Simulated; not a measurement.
Input and command of a plane-wave DFT calculation:

```yaml
crystal:
  lattice:
    - [3.621070863, 0.0, 0.0]
    - [0.0, 3.621070863, 0.0]
    - [0.0, 0.0, 5.2824585323]
  atoms:
    - { symbol: Zr, position: [0.0, -0.1656968402, -0.0567917378] }
    - { symbol: Zr, position: [0.5, 0.5, 0.5] }
    - { symbol: O, position: [0.0, 0.5, 0.1927881249] }
    - { symbol: O, position: [0.0, 0.5, 0.6927881249] }
    - { symbol: O, position: [0.5, 0.0, 0.3072118751] }
    - { symbol: O, position: [0.5, 0.0, 0.8072118751] }
basis:
  ecutwfc: 420
kpoints:
  mp_grid: { grid: [6, 6, 4] }
hamiltonian:
  xc: pbe
scf:
  occupations: { method: gaussian, width: 0.05 }
output:
  forces: true
  stress: true
  eigenvalues: true
```

```bash
dft run input.yaml --threads 2 --pin off --max-ram 5120MiB --backend cpu --events-out ev --progress --plain --runs-dir out
```

Processor: Intel(R) Xeon(R) Platinum 8375C CPU @ 2.90GHz (Ice Lake), 2 threads, on a host shared with other jobs.

Q: How long does it run, and how much memory does it take?

A: About 7.4 s on 2 threads of Intel(R) Xeon(R) Platinum 8375C CPU @ 2.90GHz (Ice Lake), on a shared host, peak memory 0.42 GiB. 
